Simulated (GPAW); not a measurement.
# CuO (P4/mmm) in GPAW: further runs

The runs below take CuO through relaxation of cell and atoms, with LDA, BLYP.

All numbers are computed with GPAW 26.7.0; they aren't measurements. Logs are shortened: lines on timing, memory, paths and dates and some standing lists are left out, and cuts for length are marked. The log counts tension as positive stress, the text compression.

## (1) The structure

Symmetry: P4/mmm, No. 123, tetragonal system. Conventional cell: a = 4.161 Å, b = 4.161 Å, c = 3.888 Å, α = 90.00°, β = 90.00°, γ = 90.00°. Cu (site symmetry mmm) has 4 O at 1.94 to 2.08 Å as nearest neighbours. Cu (site symmetry 4/mmm) has 6 O at 1.94 to 2.08 Å as nearest neighbours. O (site symmetry 4/mmm) is surrounded by 6 Cu at 1.94 to 2.08 Å. O (site symmetry mmm) has 4 Cu at 1.94 to 2.08 Å as nearest neighbours.

Measurements of this composition are mostly on another form, of space group No. 15.

## (2) Relaxation of cell and atoms, LDA, target pressure -2 GPa, at which the enthalpy is minimised

Contents of run.py:

```python
from ase.filters import FrechetCellFilter
from ase.io import read, write
from ase.optimize import BFGS
from ase.units import GPa
from gpaw import GPAW, PW

atoms = read('POSCAR')

calc = GPAW(mode=PW(800),
            xc='LDA',
            kpts={'size': (4, 4, 4), 'gamma': True},
            occupations={'name': 'fermi-dirac', 'width': 0.05},
            nbands=47,
            convergence={'density': 1e-06, 'energy': 1e-06, 'eigenstates': 1e-10},
            maxiter=150,
            txt='gpaw.txt')
atoms.calc = calc
opt = BFGS(FrechetCellFilter(atoms, scalar_pressure=-2 * GPa), trajectory='relax.traj', logfile='-')
done = opt.run(fmax=0.05, steps=40)
calc.write('gs.gpw')
write('result.traj', atoms)
print('Converged:', done)
print('Cell:', atoms.cell.cellpar().round(4))
print('Volume:', round(atoms.get_volume(), 4))
print(atoms.get_scaled_positions().round(5))
```

Contents of POSCAR:

```
CuO
1.0
    4.1609370000      0.0000000000      0.0000000000
    0.0000000000      4.1609370000      0.0000000000
    0.0000000000      0.0000000000      3.8876430000
Cu O
3 3
Direct
    0.5000000000      0.0000000000      0.5000000000
    0.0000000000      0.5000000000      0.5000000000
    0.0000000000      0.0000000000      0.0000000000
    0.0000000000      0.0000000000      0.5000000000
    0.5000000000      0.0000000000      0.0000000000
    0.0000000000      0.5000000000      0.0000000000
```

Potentials or basis: the program's PAW data sets (release 1.2.1) made for this functional, pw.

Run with:

```
$ OMP_NUM_THREADS=1 python run.py
```

gpaw.txt:

```text
__  _  _
 | _ |_)|_||  |
 |__||  | ||/\| - 26.7.0

Input parameters:
  mode=PW(ecut=800.0),
  convergence={'density': 1e-06, 'energy': 1e-06, 'eigenstates': 1e-10},
  kpts=MonkhorstPack(size=(4, 4, 4), gamma=True),
  maxiter=150,
  nbands=47,
  occupations=Occupations(name='fermi-dirac', width=0.05),
  xc=XC(name='LDA')

Diagonalizing LCAO Hamiltonian
Converting LCAO to pw mode
    .---------.
   /|         |
  / |         |
 *  |         |
 | Cu         |
 O  .-Cu------.
 | O         /
 |/         /
 Cu---O----*

Atoms  # Å, Bohr magnetons
|   | symbol |        x |        y |        z |    initial magnetic moments |
|---|--------|----------|----------|----------|-----------------------------|
| 0 |     Cu | 2.080468 | 0.000000 | 1.943822 | ( 0.0000,  0.0000,  0.0000) |
| 1 |     Cu | 0.000000 | 2.080468 | 1.943822 | ( 0.0000,  0.0000,  0.0000) |
| 2 |     Cu | 0.000000 | 0.000000 | 0.000000 | ( 0.0000,  0.0000,  0.0000) |
| 3 |      O | 0.000000 | 0.000000 | 1.943822 | ( 0.0000,  0.0000,  0.0000) |
| 4 |      O | 2.080468 | 0.000000 | 0.000000 | ( 0.0000,  0.0000,  0.0000) |
| 5 |      O | 0.000000 | 2.080468 | 0.000000 | ( 0.0000,  0.0000,  0.0000) |

Unit cell  # Å
| periodic |        x |        y |        z |  lengths |    angles |
|----------|----------|----------|----------|----------|-----------|
|      yes | 4.160937 | 0.000000 | 0.000000 | 4.160937 | 90.000000 |
|      yes | 0.000000 | 4.160937 | 0.000000 | 4.160937 | 90.000000 |
|      yes | 0.000000 | 0.000000 | 3.887643 | 3.887643 | 90.000000 |

Number of symmetries: 16
Symmetry operations  # r_c * U_cc + t_c -> r_c
|    | kind |            matrix            |
|----|------|------------------------------|
|  0 |  E   |  1, 0, 0,  0, 1, 0,  0, 0, 1 |
|  1 |  σ   |  1, 0, 0,  0, 1, 0,  0, 0,-1 |
|  2 |  σ   |  1, 0, 0,  0,-1, 0,  0, 0, 1 |
|  3 |  C2  |  1, 0, 0,  0,-1, 0,  0, 0,-1 |
|  4 |  σ   |  0, 1, 0,  1, 0, 0,  0, 0, 1 |
|  5 |  C2  |  0, 1, 0,  1, 0, 0,  0, 0,-1 |
|  6 |  C4  |  0, 1, 0, -1, 0, 0,  0, 0, 1 |
|  7 |  S4  |  0, 1, 0, -1, 0, 0,  0, 0,-1 |
|  8 |  C4  |  0,-1, 0,  1, 0, 0,  0, 0, 1 |
[... 211 lines left out ...]
Forces  # eV/Ang
|        x |        y |       z |
|----------|----------|---------|
| -0.00000 |  0.00000 | 0.00000 |  # Cu   0
|  0.00000 |  0.00000 | 0.00000 |  # Cu   1
|  0.00000 |  0.00000 | 0.00000 |  # Cu   2
| -0.00000 | -0.00000 | 0.00000 |  # O    3
|  0.00000 |  0.00000 | 0.00000 |  # O    4
| -0.00000 |  0.00000 | 0.00000 |  # O    5

Interpolating wave functions to new cell
    .---------.
   /|         |
  / |         |
[... 760 lines left out ...]
| 0.00000 | 0.00000 | 0.00000 |  # Cu   2
| 0.00000 | 0.00000 | 0.00000 |  # O    3
| 0.00000 | 0.00000 | 0.00000 |  # O    4
| 0.00000 | 0.00000 | 0.00000 |  # O    5
[... 8 lines left out ...]
Atoms  # Å, Bohr magnetons
|   | symbol |         x |         y |         z |    initial magnetic moments |
|---|--------|-----------|-----------|-----------|-----------------------------|
| 0 |     Cu |  2.055542 | -0.000000 |  1.902987 | ( 0.0000,  0.0000,  0.0000) |
| 1 |     Cu | -0.000000 |  2.055542 |  1.902987 | ( 0.0000,  0.0000,  0.0000) |
| 2 |     Cu |  0.000000 | -0.000000 | -0.000000 | ( 0.0000,  0.0000,  0.0000) |
| 3 |      O |  0.000000 | -0.000000 |  1.902987 | ( 0.0000,  0.0000,  0.0000) |
| 4 |      O |  2.055542 |  0.000000 | -0.000000 | ( 0.0000,  0.0000,  0.0000) |
| 5 |      O |  0.000000 |  2.055542 | -0.000000 | ( 0.0000,  0.0000,  0.0000) |

Unit cell  # Å
| periodic |         x |         y |         z |  lengths |    angles |
|----------|-----------|-----------|-----------|----------|-----------|
|      yes |  4.111085 |  0.000000 | -0.000000 | 4.111085 | 90.000000 |
|      yes |  0.000000 |  4.111085 | -0.000000 | 4.111085 | 90.000000 |
|      yes | -0.000000 | -0.000000 |  3.805974 | 3.805974 | 90.000000 |

Number of symmetries: 16
Symmetry operations  # r_c * U_cc + t_c -> r_c
|    | kind |            matrix            |
|----|------|------------------------------|
|  0 |  E   |  1, 0, 0,  0, 1, 0,  0, 0, 1 |
|  1 |  σ   |  1, 0, 0,  0, 1, 0,  0, 0,-1 |
|  2 |  σ   |  1, 0, 0,  0,-1, 0,  0, 0, 1 |
|  3 |  C2  |  1, 0, 0,  0,-1, 0,  0, 0,-1 |
|  4 |  σ   |  0, 1, 0,  1, 0, 0,  0, 0, 1 |
|  5 |  C2  |  0, 1, 0,  1, 0, 0,  0, 0,-1 |
|  6 |  C4  |  0, 1, 0, -1, 0, 0,  0, 0, 1 |
|  7 |  S4  |  0, 1, 0, -1, 0, 0,  0, 0,-1 |
|  8 |  C4  |  0,-1, 0,  1, 0, 0,  0, 0, 1 |
[... 199 lines left out ...]
Stress tensor  # eV/Ang^3
|        x |        y |        z |
|----------|----------|----------|
| 0.017546 | 0.000000 | 0.000000 |
| 0.000000 | 0.017546 | 0.000000 |
| 0.000000 | 0.000000 | 0.007971 |

Forces  # eV/Ang
|        x |       y |       z |
|----------|---------|---------|
|  0.00000 | 0.00000 | 0.00000 |  # Cu   0
| -0.00000 | 0.00000 | 0.00000 |  # Cu   1
|  0.00000 | 0.00000 | 0.00000 |  # Cu   2
|  0.00000 | 0.00000 | 0.00000 |  # O    3
|  0.00000 | 0.00000 | 0.00000 |  # O    4
|  0.00000 | 0.00000 | 0.00000 |  # O    5

Interpolating wave functions to new cell

         Cu
       O    Cu
         O
       Cu   O

Atoms  # Å, Bohr magnetons
|   | symbol |         x |        y |         z |    initial magnetic moments |
|---|--------|-----------|----------|-----------|-----------------------------|
| 0 |     Cu |  2.040417 | 0.000000 |  1.916386 | ( 0.0000,  0.0000,  0.0000) |
| 1 |     Cu | -0.000000 | 2.040417 |  1.916386 | ( 0.0000,  0.0000,  0.0000) |
| 2 |     Cu |  0.000000 | 0.000000 | -0.000000 | ( 0.0000,  0.0000,  0.0000) |
| 3 |      O |  0.000000 | 0.000000 |  1.916386 | ( 0.0000,  0.0000,  0.0000) |
| 4 |      O |  2.040417 | 0.000000 | -0.000000 | ( 0.0000,  0.0000,  0.0000) |
| 5 |      O |  0.000000 | 2.040417 |  0.000000 | ( 0.0000,  0.0000,  0.0000) |

Unit cell  # Å
| periodic |        x |        y |         z |  lengths |    angles |
|----------|----------|----------|-----------|----------|-----------|
|      yes | 4.080833 | 0.000000 | -0.000000 | 4.080833 | 90.000000 |
|      yes | 0.000000 | 4.080833 |  0.000000 | 4.080833 | 90.000000 |
|      yes | 0.000000 | 0.000000 |  3.832771 | 3.832771 | 90.000000 |

Number of symmetries: 16
Symmetry operations  # r_c * U_cc + t_c -> r_c
|    | kind |            matrix            |
|----|------|------------------------------|
|  0 |  E   |  1, 0, 0,  0, 1, 0,  0, 0, 1 |
|  1 |  σ   |  1, 0, 0,  0, 1, 0,  0, 0,-1 |
|  2 |  σ   |  1, 0, 0,  0,-1, 0,  0, 0, 1 |
|  3 |  C2  |  1, 0, 0,  0,-1, 0,  0, 0,-1 |
|  4 |  σ   |  0, 1, 0,  1, 0, 0,  0, 0, 1 |
|  5 |  C2  |  0, 1, 0,  1, 0, 0,  0, 0,-1 |
|  6 |  C4  |  0, 1, 0, -1, 0, 0,  0, 0, 1 |
|  7 |  S4  |  0, 1, 0, -1, 0, 0,  0, 0,-1 |
|  8 |  C4  |  0,-1, 0,  1, 0, 0,  0, 0, 1 |
[... 198 lines left out ...]
No gap
No difference between direct/indirect transitions

Stress tensor  # eV/Ang^3
|        x |         y |         z |
|----------|-----------|-----------|
| 0.013773 |  0.000000 |  0.000000 |
| 0.000000 |  0.013773 | -0.000000 |
| 0.000000 | -0.000000 |  0.013933 |

Forces  # eV/Ang
|        x |        y |       z |
|----------|----------|---------|
|  0.00000 |  0.00000 | 0.00000 |  # Cu   0
|  0.00000 | -0.00000 | 0.00000 |  # Cu   1
| -0.00000 |  0.00000 | 0.00000 |  # Cu   2
|  0.00000 |  0.00000 | 0.00000 |  # O    3
|  0.00000 |  0.00000 | 0.00000 |  # O    4
| -0.00000 |  0.00000 | 0.00000 |  # O    5

# Writing to gs.gpw (mode='')
```

It took 7.5 min on 1 thread of AMD EPYC 7R43 (Zen 3), shared host; peak memory 0.29 GiB.

What came out:

```
Free energy                                            : -33.6803 eV
Relaxed volume                                         : 10.64 Å³/atom
Relaxed cell                                           : a = 4.081 Å, b = 4.081 Å, c = 3.833 Å, α = 90.00°, β = 90.00°, γ = 90.00°
Space group after relaxing (to 0.05 Å)                 : P4/mmm (No. 123)
Energy change on relaxing (the enthalpy is what falls) : -19.8 meV/atom
Ionic steps                                            : 6
Pressure after relaxing                                : -2.2 GPa
Band gap on the k mesh                                 : none (metal or under the smearing width)
```

The path:
```csv
step,energy change (eV),largest force (eV/Å),pressure (GPa),volume (Å³)
1,0.0000,0.0000,-9.99,67.31
2,-0.0164,0.0000,-9.38,67.04
3,-0.1114,0.0000,-1.54,64.09
4,-0.1101,0.0000,-2.29,64.33
5,-0.1104,0.0000,-2.30,64.32
6,-0.1190,0.0000,-2.22,63.83
```

Final structure:
```cif
data_structure
_symmetry_space_group_name_H-M 'P 1'
_symmetry_Int_Tables_number 1
_cell_length_a 4.0808
_cell_length_b 4.0808
_cell_length_c 3.8328
_cell_angle_alpha 90.000
_cell_angle_beta 90.000
_cell_angle_gamma 90.000
_cell_volume 63.83
loop_
_atom_site_label
_atom_site_type_symbol
_atom_site_fract_x
_atom_site_fract_y
_atom_site_fract_z
_atom_site_occupancy
Cu1 Cu 0.50000 0.00000 0.50000 1
Cu2 Cu 0.00000 0.50000 0.50000 1
Cu3 Cu 0.00000 0.00000 0.00000 1
O1 O 0.00000 0.00000 0.50000 1
O2 O 0.50000 0.00000 0.00000 1
O3 O 0.00000 0.50000 0.00000 1
```

Caveat: the k mesh is coarse (spacing up to 0.40 Å⁻¹), so the values aren't converged; with this Cu data set, volumes or pressures lay over 1.5 % or 2 GPa off other programs in two to four cells of ten; the real-space grid changes only in steps as the cell moves; an odd number of electrons without spin polarisation forces a metal; a magnetic or distorted state may lie lower; the run has no spin polarisation; semilocal functionals often make such compounds metallic where correlation or magnetic order opens a gap, which also shifts bond lengths. With open d or f shells a metallic result of LDA can be an artefact of self-interaction; +U or a hybrid may open a gap.

(Continued in part 2 of 2.)
